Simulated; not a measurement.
## MnBi$_{2}$Te$_{4}$: does the functional change the magnetic order?

```xyz
14
Lattice="4.3337 2.5021 27.2735 -2.1669 1.2510 13.6368 0.0000 -2.5021 13.6368" Properties=species:S:1:pos:R:3 pbc="T T T"
Mn    0.0000    0.0000    0.0000
Bi    0.0000    0.0000   17.3828
Bi    0.0000    0.0000   23.5275
Te    0.0000    0.0000    5.4533
Te    0.0000    0.0000   35.4570
Te    0.0000    0.0000   12.0440
Te    0.0000    0.0000   28.8663
Mn    2.1669    1.2510   13.6368
Bi    2.1669    1.2510   31.0196
Bi    2.1669    1.2510   37.1643
Te    2.1669    1.2510   19.0901
Te    2.1668    1.2510   49.0937
Te    2.1669    1.2510   25.6808
Te    2.1669    1.2510   42.5031
```

The same starts (parallel, antiparallel patterns that fit this cell, and no moments) were run with plane-wave PAW DFT (atoms fixed, collinear spin, no spin-orbit coupling; 3×6×6 Γ-centred mesh, fermi-dirac occupations of width 0.050 eV) at these levels: PBE, 420 eV; r2SCAN, 500 eV.

**Question.** How do order, exchange and moments depend on the level?

**Answer.** The runs give, at zero smearing:

```csv
level,lowest state,mean moment on Mn (μB),parallel less best compensated antiparallel (meV per Mn),gain over no moments (meV per Mn)
PBE,"antiparallel, compensated",4.32,+9,2537
r2SCAN,parallel moments,4.51,-4,3726
```

Site moments are taken in small spheres that don't touch (radius about 0.4 of the atom's shortest bond), so those of the magnetic atoms read low. Only PBE resolves the two orders, and it favours antiparallel moments: the difference runs from -4 to +9 meV per Mn. The moment grows from 4.32 μB under PBE to 4.51 μB under r2SCAN.

The cell is that of a Crystallography Open Database entry, unchanged but doubled along one cell vector so that moments can oppose.

Caveats: only orders that fit this cell were tried, so the true order may need a larger cell or canted moments; atoms and cell are held at the entry's values; differences under about 5 meV per magnetic atom weren't tested against a denser mesh or another U, and are taken as unresolved; the state without moments isn't the paramagnet, so the last column is no ordering energy, and a U inflates it; the nearest magnetic atoms form triangles, which frustrates antiparallel coupling, so the true order may be non-collinear or need another cell.
